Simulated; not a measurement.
One atom moved along a line in MoS2

Computed with DFT PBE+D3(BJ), scalar-relativistic, plane waves, PAW. Cutoff 420 eV, Γ-centred 6×6×6 k-points, Gaussian smearing of 0.05 eV. No spin polarisation. Energies are free energies at this smearing, counted from the undisturbed cell; pressure is positive in compression.

Zero of the scan (relaxed at this level):

```xyz
12
Lattice="-6.3059 0.0000 0.0000 -3.1529 -5.4611 0.0000 -3.1529 -1.8204 5.9965" Properties=species:S:1:pos:R:3 pbc="T T T"
Mo   -4.7294   -2.7305    0.0003
Mo   -7.8824   -2.7305    0.0003
Mo   -6.3059   -5.4611    0.0003
Mo   -9.4588   -5.4611    0.0003
S    -7.8824   -4.5509    1.5632
S    -4.7294   -4.5509    1.5632
S    -6.3059   -1.8204    1.5632
S    -3.1529   -1.8204    1.5632
S   -11.0353   -6.3712    4.4325
S    -7.8824   -6.3712    4.4325
S    -9.4588   -3.6407    4.4325
S    -6.3059   -3.6407    4.4325
```

Atom 1 (Mo) is moved by x along the Cartesian unit vector (1.000, 0.000, 0.000); the cell and all other atoms stay fixed.

| x (Å) | ΔE (meV/cell) |
| --- | --- |
| -0.3000 | 1134.9 |
| -0.1000 | 126.8 |
| 0.0000 | 0.0 |
| 0.2000 | 506.2 |

Q: Predict the pressure (GPa) at each point.

A:
```
  x (Å) pressure (GPa)
-0.3000             2.1
-0.1000             0.2
 0.0000             0.0
 0.2000             0.9
```

Cost: 4 runs of about 2.9 core-minutes in all, on Intel Xeon 6975P-C (Granite Rapids) (shared hosts).